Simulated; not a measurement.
One run on HfCo (Pm-3m): parallel moments on spinors

Computed with an electronic-structure code, DFT, PBE, all-electron LAPW, scalar-relativistic.

Command: `dft run input.yaml --threads 2 --pin off --max-ram 6144MiB --backend cpu --events-out ev --progress --plain --runs-dir out`

```yaml
crystal:
  lattice:
    - [0.0, 3.164, 3.164]
    - [3.164, 0.0, 0.0]
    - [0.0, 3.164, -3.164]
  atoms:
    - { symbol: Hf, position: [0.5, 0.5, 0.0] }
    - { symbol: Hf, position: [0.0, 0.5, 0.5] }
    - { symbol: Co, position: [0.0, 0.0, 0.0], spin: 1.1, spin_axis: [0.0, 0.0, 1.0] }
    - { symbol: Co, position: [0.5, 0.0, 0.5], spin: 1.1, spin_axis: [0.0, 0.0, 1.0] }
magnetization:
  noncollinear: true
kpoints:
  mp_grid: { grid: [6, 8, 6] }
scf:
  occupations: { method: fermi_dirac, width: 0.05 }
  lower_state_search: "off"
hamiltonian:
  xc: pbe
  pseudopotentials: { kind: all_electron, lapw: { basis_error: 0.0005 } }
output:
  eigenvalues: false
```

Output:

```
settings of this run that can trade accuracy for cost: output.eigenvalues: false. Do not mix this run's numbers with those of runs without the same settings; the input reference describes each key
LAPW: plane waves up to 8.768 Å⁻¹, error target 5.0e-4 eV per atom; small_component_spin mean_spin; Co in spheres of 1.313 Å, 17 of its electrons in bands, Dirac shells []; Hf in spheres of 1.427 Å, 42 of its electrons in bands, Dirac shells [] (how accurate: hamiltonian.pseudopotentials.lapw.basis_error, Limitations)
Engine: dft
Pseudopotentials: kind: all_electron
Pseudopotential: Hf, LAPW, valence charge 42, lapw/all_electron/scalar/gaussian/Hf, Koelling and Harmon's equation, gaussian nucleus
Pseudopotential: Co, LAPW, valence charge 17, lapw/all_electron/scalar/gaussian/Co, Koelling and Harmon's equation, gaussian nucleus
Functional definition: PBE
  parameter kappa = 0.804
  parameter beta = 0.06672455060314922
  exchange = pbe_x(kappa = kappa, mu = beta*pi^2/3)
  correlation = pbe_c(beta = beta)
Crystal: 4 atoms, lattice volume = 63.349 Å³
Basis set: ecut = 292.91587086024316 eV, 721 PW (Γ), exchange–correlation at level 2
Bands: 142, of which v1, the nominal top of the filled ones, is band 118 counted from 1 (117 counted from 0)
Symmetry: 32 space group operations + 32 with time reversal
Moments: of one size on atoms that these operations exchange, one fixing the others by the rotation that the starting moments gave each, and all in one plane where the starting moments lie in one or along one axis (crystal.symmetry.detect: false holds none)
k-points: 50 of 288
Non-local potential: Hf, projectors of the file, none
Non-local potential: Co, projectors of the file, none
Initial density: superposition of atomic densities (chi_scale 0.1, normalization cell)
Starting moments: Σ|m| = 2.2 μB on 2 of 4 sites
Initial wavefunctions: plane waves of lowest kinetic energy (no species holds an atomic orbital)
Functional: x = pbe(κ = 0.804, μ = 0.2195149727645171), c = pbe(β = 0.06672455060314922)
iter 1 solved again at ethr=7.83e-3 eV; its pass at ethr=1.00e-1 eV (dr2=9.24e0 eV) is discarded
SCF iter   1: F=—  HF=-896339.908031 eV  |F-HF|=—  |Δ(HF+E_count)|=         —  Δρ=8.68e-2  dr2=9.23e0  dr2_m=2.35e-1  ethr=7.83e-3  |M|=5.68e-1 ∫|m|=8.59e-1 μB  β_m=0.30  ⟨swp⟩=2.0  Hψ=42641  notcnv=0
preconditioner: auto → Kerker (q_TF=auto, 3.026 Å⁻¹)  [metal: Δε(μ)=0.008 eV  Ē_g=14.729 eV  σ=0.050 eV  W_gap=0.04  n_scr=30 (ndim 8)  ℏωp=37.9 eV  f_vac=0.000  D(μ)=2.84/eV (n_scr^D=30)]
spin=Noncollinear: Kerker preconditioning applied to the charge; magnetization (m_x, m_y, m_z) channels mix plain (no charge-response kernel on spin).
SCF iter   2: F=—  HF=-896344.209935 eV  |F-HF|=—  |Δ(HF+E_count)|=    4.30e0  Δρ=1.15e-1  dr2=1.28e1  dr2_m=1.01e-2  ethr=7.83e-3  |M|=1.60e0 ∫|m|=2.17e0 μB  β_m=1.00  ⟨swp⟩=2.1  Hψ=20656  notcnv=0
[...]
the basis was enlarged: its passes take 7.0 MiB over the memory plan, 2 of 2 planned eigensolver slots
[...]
SCF iter  16: F=—  HF=-896337.198957 eV  |F-HF|=—  |Δ(HF+E_count)|=   2.33e-4  Δρ=4.49e-4  dr2=4.94e-5  dr2_m=2.92e-5  ethr=1.68e-8  |M|=1.84e0 ∫|m|=2.42e0 μB  β_m=0.16  ⟨swp⟩=3.0  Hψ=22137  notcnv=0
SCF iter  17: F=—  HF=-896337.199066 eV  |F-HF|=—  |Δ(HF+E_count)|=   1.09e-4  Δρ=9.57e-5  dr2=4.27e-6  dr2_m=1.19e-7  ethr=1.68e-8  |M|=1.85e0 ∫|m|=2.46e0 μB  β_m=0.30  ⟨swp⟩=3.0  Hψ=22302  notcnv=0
SCF iter  18: F=—  HF=-896337.199066 eV  |F-HF|=—  |Δ(HF+E_count)|=   2.46e-7  Δρ=7.06e-5  dr2=2.34e-6  dr2_m=6.64e-8  ethr=3.62e-9  |M|=1.85e0 ∫|m|=2.46e0 μB  β_m=0.48  ⟨swp⟩=2.0  Hψ=21161  notcnv=0
SCF iter  19: F=—  HF=-896337.199066 eV  |F-HF|=—  |Δ(HF+E_count)|=   5.13e-7  Δρ=4.66e-5  dr2=1.55e-6  dr2_m=3.13e-8  ethr=1.98e-9  |M|=1.85e0 ∫|m|=2.46e0 μB  β_m=0.58  ⟨swp⟩=2.0  Hψ=21160  notcnv=0
SCF iter  20: F=—  HF=-896337.199066 eV  |F-HF|=—  |Δ(HF+E_count)|=    0.00e0  Δρ=1.94e-5  dr2=4.47e-7  dr2_m=5.19e-9  ethr=1.32e-9  |M|=1.85e0 ∫|m|=2.46e0 μB  β_m=0.62  ⟨swp⟩=2.0  Hψ=21160  notcnv=0
SCF iter  21: F=-896337.199066 eV  HF=-896337.199066 eV  |F-HF|=1.69e-8  |Δ(HF+E_count)|=   5.86e-8  Δρ=5.45e-6  dr2=3.78e-8  dr2_m=4.47e-11  ethr=3.78e-10  |M|=1.85e0 ∫|m|=2.46e0 μB  ⟨swp⟩=2.0  Hψ=21160  notcnv=0
SCF 1 converged in 21 iterations: F = -896337.199066 eV  dr2 = 3.78e-8
SCF converged after 21 iterations
Stability not checked: this state was not tested for a lower state beside it, because this non-collinear magnet's GGA is evaluated by the locally collinear projection, under which the energy is not smooth in the magnetisation (locally_collinear_gga; see scf.lower_state_search)
Magnetization: |M| = 1.8540 μB,  M = (-0.0000, -0.0000, +1.8540) μB
Absolute magnetization: 2.4579 μB (∫|m|)
Moment direction: held on its axis by an average over the rotations of spin about it
  site 0: m = (-0.0000, +0.0000, -0.0823) μB, |m| = 0.0823 μB  (R = 1.43 Å)
  site 1: m = (-0.0000, +0.0000, -0.0823) μB, |m| = 0.0823 μB  (R = 1.43 Å)
  site 2: m = (-0.0000, +0.0000, +1.0770) μB, |m| = 1.0770 μB  (R = 1.31 Å)
  site 3: m = (-0.0000, +0.0000, +1.0770) μB, |m| = 1.0770 μB  (R = 1.31 Å)
Free energy (F): -896337.199066 eV
Harris-Foulkes:  -896337.199066 eV  (|F-HF|=1.69e-8)
Internal energy: -896337.178116 eV  (E = F + TS)
E sigma→0 (E₀):  -896337.188591 eV
Entropy (-TS):   -0.020951 eV (-5.238 meV/atom)
Fermi energy:    21.007025 eV
--- Per-component energies (eV) ---
  E_band       = -8124.201747
  E_kinetic    = 989924.544783
  E_xc         = -20080.778380
  E_electrostatic = -1866180.944519  (all electrons and nuclei)
  E_smearing   = -0.020951  (= −TS)
  E_closure    = 0.000000  (closes the sum)
  E_atoms      = -896304.420585  (free atoms, spherical and without spin; not in F)
  Σ components = -896337.199066   (vs F -896337.199066, Δ=0.00e0)
  Basis errors (estimates in eV, not in F): energy 1.4e-4 per atom: plane waves 1.1e-4 (5.7e-5 summed), levels above the bands 2.3e-63, relativity 2.4e-8, radial functions 3.5e-5, core shells 2.9e-8; eigenvalues (radial functions only) 1.2e-6; not estimated: angular momenta, meshes, grids; target (lapw.basis_error) 5.0e-4; muffin-tin radii Co 1.313 Å, Hf 1.427 Å
settings of this run that can trade accuracy for cost: output.eigenvalues: false. Do not mix this run's numbers with those of runs without the same settings; the input reference describes each key
```

Site moments (μB): Hf1 (0.00, 0.00, -0.08); Hf2 (0.00, 0.00, -0.08); Co3 (0.00, 0.00, 1.08); Co4 (0.00, 0.00, 1.08). Cell moment 1.85 μB.

The runs typed with the search for lower states off end where their start leads. Spin–orbit coupling is left out although heavy atoms are present. The magnetic state is the one that this cell and start allow. It needn't be the compound's measured order, which may need a larger cell or be absent.

It took 7.5 min on 2 threads of Intel(R) Xeon(R) 6975P-C (Granite Rapids), on a shared host, peak memory 2.2 GiB.
